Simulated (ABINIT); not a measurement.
# BW (Cmcm) in ABINIT: convergence with k mesh

Aim: find how far k mesh must go before the results for BW settle, at PBE. This setting moves, with any that are tied to it; all else stays.

All numbers are computed with ABINIT 10.8.3 (patched build); they aren't measurements. Logs are shortened: lines on timing, memory, paths and dates and some standing lists are left out, and cuts for length are marked. The log counts tension as positive stress, the text compression.

## (1) The structure

The structure is orthorhombic, space group Cmcm (No. 63). Conventional cell: a = 3.162 Å, b = 8.482 Å, c = 3.095 Å, α = 90.00°, β = 90.00°, γ = 90.00°. W (site symmetry m2m) has 7 B at 2.32 to 2.50 Å as nearest neighbours. B (site symmetry m2m) is surrounded by 2 B at 1.86 Å.

The cell comes from a database or a generator and needn't be the stable form of this composition.

## (2) With k mesh 1 × 1 × 1

run.abi

```
# Pseudopotentials
pp_dirpath "./"
pseudos "W.upf, B.upf"

# Structure
acell 8.5532449306 8.5532449306 5.8489414061
rprim
     0.3492802447    -0.9370183086     0.0000000000
     0.3492802447     0.9370183086     0.0000000000
     0.0000000000     0.0000000000     1.0000000000
ntypat 2
znucl 74 5
natom 4
typat 1 1 2 2
xred
     0.1446147700     0.8553852300     0.2500000000
     0.8553852300     0.1446147700     0.7500000000
     0.4389781600     0.5610218400     0.2500000000
     0.5610218400     0.4389781600     0.7500000000
chkprim 0
chksymtnons 0
tolsym 1.0e-6

# Plane-wave basis
ecut 1034.032677 eV

# k points
kptopt 1
ngkpt 1 1 1
nshiftk 1
shiftk 0.0 0.0 0.0

# Exchange and correlation
ixc 11

# Bands and occupations
nband 21
occopt 6
tsmear 0.05 eV

# SCF cycle
nstep 100
tolvrs 1.0e-10

# Output
iomode 3
prtwf 0
prtden 0
prteig 0
prtebands 0
```

Potentials or basis: PseudoDojo NC SR PBE v0.5 stringent.

Run with:

```sh
> abinit run.abi > log 2>&1
```

run.abo:

```text
.Version 10.8.3 of ABINIT
 Symmetries : space group Cm c m (# 63); Bravais oC (1-face-center ortho.)
================================================================================
 Values of the parameters that define the memory need of the present run
     intxc =       0    ionmov =       0      iscf =       7    lmnmax =       8
     lnmax =       8     mgfft =      48  mpssoang =       4    mqgrid =    3001
     natom =       4  nloc_mem =       1    nspden =       1   nspinor =       1
    nsppol =       1      nsym =       8    n1xccc =    2501    ntypat =       2
    occopt =       6   xclevel =       2
       mpw =        1560          nfft =       82944          nkpt =           1
================================================================================
================================================================================

--------------------------------------------------------------------------------
------------- Echo of variables that govern the present computation ------------
--------------------------------------------------------------------------------
 -outvars: echo values of preprocessed input variables --------
            acell      8.5532449306E+00  8.5532449306E+00  5.8489414061E+00 Bohr
              amu      1.83850000E+02  1.08110000E+01
          chkprim           0
      chksymtnons           0
             ecut      3.80000000E+01 Hartree
              ixc          11
         kptrlatt        1    0    0      0    1    0      0    0    1
          kptrlen      5.84894141E+00
            natom           4
            nband          21
            ngfft          48      48      36
             nkpt           1
            nstep         100
             nsym           8
           ntypat           2
           occopt           6
           prtden           0
        prtebands           0
           prteig           0
            prtwf           0
            rprim      3.4928024470E-01 -9.3701830860E-01  0.0000000000E+00
                       3.4928024470E-01  9.3701830860E-01  0.0000000000E+00
                       0.0000000000E+00  0.0000000000E+00  1.0000000000E+00
          spgroup          63
           tolsym      1.00000000E-06
           tolvrs      1.00000000E-10
           tsmear      1.83746611E-03 Hartree
            typat      1  1  2  2
           xangst      1.5809060590E+00  3.0144597407E+00  7.7378162448E-01
                       1.5809060590E+00 -3.0144597407E+00  2.3213448734E+00
                       1.5809060590E+00  5.1760136453E-01  7.7378162448E-01
                       1.5809060590E+00 -5.1760136453E-01  2.3213448734E+00
            xcart      2.9874794823E+00  5.6965033275E+00  1.4622353515E+00
                       2.9874794823E+00 -5.6965033275E+00  4.3867060546E+00
                       2.9874794823E+00  9.7812482136E-01  1.4622353515E+00
                       2.9874794823E+00 -9.7812482136E-01  4.3867060546E+00
             xred      1.4461477000E-01  8.5538523000E-01  2.5000000000E-01
                       8.5538523000E-01  1.4461477000E-01  7.5000000000E-01
                       4.3897816000E-01  5.6102184000E-01  2.5000000000E-01
                       5.6102184000E-01  4.3897816000E-01  7.5000000000E-01
            znucl       74.00000    5.00000

[... 124 lines left out ...]
    4       1.040050353475     -1.040050353475      0.000000000000

 cartesian coordinates (angstrom) at end:
    1      1.58090605902159     3.01445974068774     0.77378162447882
    2      1.58090605902159    -3.01445974068774     2.32134487343647
    3      1.58090605902159     0.51760136453248     0.77378162447882
    4      1.58090605902159    -0.51760136453248     2.32134487343647

 cartesian forces (hartree/bohr) at end:
    1     -0.00000000000000     0.06937786713612    -0.00000000000000
    2     -0.00000000000000    -0.06937786713612    -0.00000000000000
    3      0.00000000000000    -0.12977032148783    -0.00000000000000
    4     -0.00000000000000     0.12977032148783    -0.00000000000000
 frms,max,avg= 6.0074433E-02 1.2977032E-01   0.000E+00  0.000E+00  0.000E+00 h/b

 cartesian forces (eV/Angstrom) at end:
    1     -0.00000000000000     3.56755336765656    -0.00000000000000
    2     -0.00000000000000    -3.56755336765656    -0.00000000000000
    3      0.00000000000000    -6.67305823249691    -0.00000000000000
    4     -0.00000000000000     6.67305823249691    -0.00000000000000
 frms,max,avg= 3.0891515E+00 6.6730582E+00   0.000E+00  0.000E+00  0.000E+00 e/A
 length scales=  8.553244930600  8.553244930600  5.848941406100 bohr
              =  4.526182293475  4.526182293475  3.095126497915 angstroms
 Fermi (or HOMO) energy (hartree) =   0.66465   Average Vxc (hartree)=  -0.51514
 Eigenvalues (hartree) for nkpt=   1  k points:
 kpt#   1, nband= 21, wtk=  1.00000, kpt=  0.0000  0.0000  0.0000 (reduced coord)
  -2.05096   -2.04708   -0.75027   -0.74926   -0.73576   -0.72976   -0.72115   -0.71948
   0.17342    0.34663    0.49485    0.50922    0.52188    0.53071    0.59415    0.64562
   0.66310    0.68714    0.72807    0.73243    0.76922
      occupation numbers for kpt#   1
   2.00000    2.00000    2.00000    2.00000    2.00000    2.00000    2.00000    2.00000
   2.00000    2.00000    2.00000    2.00000    2.00000    2.00000    2.00000    2.00000
   2.00000    0.00000    0.00000    0.00000    0.00000

--- !EnergyTerms
iteration_state     : {dtset: 1, }
comment             : Components of total free energy in Hartree
kinetic             :  4.53932080023813E+01
hartree             :  1.77439627412933E+01
xc                  : -3.57828354229418E+01
Ewald energy        : -1.25476205085135E+02
psp_core            :  3.66500903719906E+00
local_psp           : -8.80680561521991E+01
non_local_psp       :  2.50979949690802E+01
internal            : -1.57426921910323E+02
'-kT*entropy'       :  1.06534545932171E-04
total_energy        : -1.57426815375777E+02
total_energy_eV     : -4.28380187866500E+03
band_energy         : -8.04825515673218E+00
...

 Cartesian components of stress tensor (hartree/bohr^3)
  sigma(1 1)= -2.05999576E-03  sigma(3 2)=  0.00000000E+00
  sigma(2 2)=  2.03075893E-03  sigma(3 1)=  0.00000000E+00
  sigma(3 3)= -1.81412158E-03  sigma(2 1)=  0.00000000E+00

-Cartesian components of stress tensor (GPa)         [Pressure=  1.8078E+01 GPa]
- sigma(1 1)= -6.06071678E+01  sigma(3 2)=  0.00000000E+00
- sigma(2 2)=  5.97469906E+01  sigma(3 1)=  0.00000000E+00
- sigma(3 3)= -5.33732995E+01  sigma(2 1)=  0.00000000E+00

== END DATASET(S) ==============================================================
================================================================================

 -outvars: echo values of variables after computation  --------
            acell      8.5532449306E+00  8.5532449306E+00  5.8489414061E+00 Bohr
           etotal     -1.5742681538E+02
            fcart     -1.3085770910E-17  6.9377867136E-02 -0.0000000000E+00
                      -5.4954951907E-18 -6.9377867136E-02 -0.0000000000E+00
                       2.9438546121E-17 -1.2977032149E-01 -0.0000000000E+00
                      -1.0857280020E-17  1.2977032149E-01 -0.0000000000E+00
            rprim      3.4928024470E-01 -9.3701830860E-01  0.0000000000E+00
                       3.4928024470E-01  9.3701830860E-01  0.0000000000E+00
                       0.0000000000E+00  0.0000000000E+00  1.0000000000E+00
           strten     -2.0599957622E-03  2.0307589330E-03 -1.8141215766E-03
                       0.0000000000E+00  0.0000000000E+00  0.0000000000E+00
           xangst      1.5809060590E+00  3.0144597407E+00  7.7378162448E-01
                       1.5809060590E+00 -3.0144597407E+00  2.3213448734E+00
                       1.5809060590E+00  5.1760136453E-01  7.7378162448E-01
                       1.5809060590E+00 -5.1760136453E-01  2.3213448734E+00
             xred      1.4461477000E-01  8.5538523000E-01  2.5000000000E-01
                       8.5538523000E-01  1.4461477000E-01  7.5000000000E-01
                       4.3897816000E-01  5.6102184000E-01  2.5000000000E-01
                       5.6102184000E-01  4.3897816000E-01  7.5000000000E-01
 Calculation completed.
```

Wall time 4.2 s (1 thread of Arm Neoverse V1, shared host); peak memory 0.07 GiB.

Results:

```yaml
Free_energy: -4283.8019 eV
Pressure: 18.1 GPa
Largest_force: 6.673 eV/Å
Band_gap_on_the_k_mesh: 0.65 eV, direct
Valence_electrons_inside_the_program's_atomic_spheres: W 10.24; B 2.73
```

## (3) With k mesh 2 × 2 × 2

run.abi, as its differences from that of step 2:

```diff
@@ -28,3 +28,3 @@
 kptopt 1
-ngkpt 1 1 1
+ngkpt 2 2 2
 nshiftk 1
```

Potentials or basis: PseudoDojo NC SR PBE v0.5 stringent.

Run with:

```sh
> abinit run.abi > log 2>&1
```

It took 14 s on 1 thread of Arm Neoverse V1, shared host; peak memory 0.07 GiB.

The run converged. Its results:

```yaml
Free_energy: -4288.5417 eV
Pressure: 11.1 GPa
Largest_force: 0.833 eV/Å
Band_gap_on_the_k_mesh: none (metal or under the smearing width)
Valence_electrons_inside_the_program's_atomic_spheres: W 10.23; B 2.75
```

## (4) With k mesh 3 × 3 × 3

run.abi, as its differences from that of step 3:

```diff
@@ -28,3 +28,3 @@
 kptopt 1
-ngkpt 2 2 2
+ngkpt 3 3 3
 nshiftk 1
```

Run with:

```sh
> abinit run.abi > log 2>&1
```

Wall time 28 s (1 thread of Arm Neoverse V1, shared host); peak memory 0.08 GiB.

The run converged. Its results:

```
Free energy                                           : -4289.4846 eV
Pressure                                              : 5.0 GPa
Largest force                                         : 0.605 eV/Å
Band gap on the k mesh                                : none (metal or under the smearing width)
Valence electrons inside the program's atomic spheres : W 10.22; B 2.75
```

## (5) With k mesh 4 × 4 × 4

run.abi, as its differences from that of step 4:

```diff
@@ -28,3 +28,3 @@
 kptopt 1
-ngkpt 3 3 3
+ngkpt 4 4 4
 nshiftk 1
```

Run with:

```sh
> abinit run.abi > log 2>&1
```

It took 63 s on 1 thread of Arm Neoverse V1, shared host; peak memory 0.09 GiB.

It converged, with:

```
Free energy                                           : -4289.4949 eV
Pressure                                              : 4.1 GPa
Largest force                                         : 0.555 eV/Å
Band gap on the k mesh                                : none (metal or under the smearing width)
Valence electrons inside the program's atomic spheres : W 10.21; B 2.76
```

## (6) With k mesh 5 × 5 × 5

run.abi, as its differences from that of step 5:

```diff
@@ -28,3 +28,3 @@
 kptopt 1
-ngkpt 4 4 4
+ngkpt 5 5 5
 nshiftk 1
```

Potentials or basis: PseudoDojo NC SR PBE v0.5 stringent.

Run with:

```sh
> abinit run.abi > log 2>&1
```

It took 91 s on 1 thread of Arm Neoverse V1, shared host; peak memory 0.09 GiB.

Results (log left out):

* Free energy: -4289.5825 eV
* Pressure: 3.8 GPa
* Largest force: 0.038 eV/Å
* Band gap on the k mesh: none (metal or under the smearing width)
* Valence electrons inside the program's atomic spheres: W 10.22; B 2.75

## (7) With k mesh 6 × 6 × 6

run.abi, as its differences from that of step 6:

```diff
@@ -28,3 +28,3 @@
 kptopt 1
-ngkpt 5 5 5
+ngkpt 6 6 6
 nshiftk 1
```

Run with:

```sh
> abinit run.abi > log 2>&1
```

Run time: 2.6 min. Hardware: 1 thread of Arm Neoverse V1, shared host; peak memory 0.11 GiB.

The run converged. Its results:

```yaml
Free_energy: -4289.5915 eV
Pressure: 4.0 GPa
Largest_force: 0.063 eV/Å
Band_gap_on_the_k_mesh: none (metal or under the smearing width)
Valence_electrons_inside_the_program's_atomic_spheres: W 10.22; B 2.75
```

## (8) With k mesh 8 × 8 × 8

run.abi, as its differences from that of step 7:

```diff
@@ -28,3 +28,3 @@
 kptopt 1
-ngkpt 6 6 6
+ngkpt 8 8 8
 nshiftk 1
```

Run with:

```sh
> abinit run.abi > log 2>&1
```

Wall time 5.4 min (1 thread of Arm Neoverse V1, shared host); peak memory 0.16 GiB.

Results (log left out):

- Free energy: -4289.5895 eV
- Pressure: 3.8 GPa
- Largest force: 0.075 eV/Å
- Band gap on the k mesh: none (metal or under the smearing width)
- Valence electrons inside the program's atomic spheres: W 10.22; B 2.75

## (9) With k mesh 9 × 9 × 9

run.abi, as its differences from that of step 8:

```diff
@@ -28,3 +28,3 @@
 kptopt 1
-ngkpt 8 8 8
+ngkpt 9 9 9
 nshiftk 1
```

Potentials or basis: PseudoDojo NC SR PBE v0.5 stringent.

Run with:

```sh
> abinit run.abi > log 2>&1
```

Run time: 6.9 min. Hardware: 1 thread of Arm Neoverse V1, shared host; peak memory 0.2 GiB.

Results (log left out):

```
Free energy                                           : -4289.5905 eV
Pressure                                              : 3.9 GPa
Largest force                                         : 0.039 eV/Å
Band gap on the k mesh                                : none (metal or under the smearing width)
Valence electrons inside the program's atomic spheres : W 10.22; B 2.75
```

## (10) Summary

```
   k mesh  energy less the tightest run (meV/atom)  pressure (GPa)  largest force (eV/Å)  gap on the mesh (eV)  SCF cycles  CPU time (s)  peak memory (GiB)
1 × 1 × 1                                  1447.16           18.08                 6.673                 0.654          13           4.2               0.07
2 × 2 × 2                                   262.21           11.06                 0.833                 0.000          14            14               0.07
3 × 3 × 3                                    26.47            4.97                 0.605                 0.000          13            28               0.08
4 × 4 × 4                                    23.90            4.11                 0.555                 0.000          13            63               0.09
5 × 5 × 5                                     2.01            3.83                 0.038                 0.000          13            91               0.09
6 × 6 × 6                                    -0.24            4.02                 0.063                 0.000          12           150               0.11
8 × 8 × 8                                     0.24            3.83                 0.075                 0.000          12           320               0.16
9 × 9 × 9                                     0.00            3.86                 0.039                 0.000          13           410                0.2
```

Against the tightest run, the energy stays within 1 meV/atom from 6 × 6 × 6 on; the pressure stays within 0.1 GPa from 8 × 8 × 8 on; the gap on the mesh stays within 0.01 eV from 2 × 2 × 2 on. Not settled before the last step: the largest force (to 0.005 eV/Å). Meshes of other sizes hit other points, so gaps and Fermi surfaces needn't settle smoothly. The tightest run that finished is the yardstick and may itself not be fully converged.
